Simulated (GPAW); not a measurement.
# YAu in GPAW: convergence with density grid spacing (A)

Crystal: YAu.

```
Au Y
1.0
     3.55900    0.00000    0.00000
     0.00000    3.55900    0.00000
     0.00000    0.00000    3.55900
Au Y
1 1
Cartesian
  0.0000 0.0000 0.0000
  1.7795 1.7795 1.7795
```

| Quantity | Value |
| --- | --- |
| Program | GPAW 26.7.0 |
| Task | convergence study |
| Functional | r2SCAN |
| Potentials or basis | GPAW PAW data sets (gpaw-data 1.2.1) |
| Cutoff | 600 eV |
| Basis | pw |
| Grid spacing | 0.24 Å |
| k mesh | 8 × 8 × 8 |
| Occupations | fermi-dirac, width 0.05 eV |
| Spin | no spin polarisation |

These are the settings of the first run; the series varies density grid spacing (A), with any setting tied to it.

Hardware: 1 thread of AMD EPYC 9R45 96-Core Processor (Zen 5), on a shared host.

```csv
density grid spacing (A),"energy less the tightest run, at zero smearing (meV/atom)",SCF cycles,CPU time (s),peak memory (GiB)
0.24,2.37,12,12,0.36
0.2,1.09,12,21,0.36
0.17,0.58,12,30,0.37
0.15,0.31,12,33,0.38
0.13,0.15,12,47,0.39
0.11,0.03,12,100,0.44
0.09,0.00,12,110,0.5
```

Against the tightest run, the energy stays within 1 meV/atom from 0.17 on. The tightest run that finished is the yardstick and may itself not be fully converged.

 The run has no spin-orbit coupling, so splittings on Au are missing.
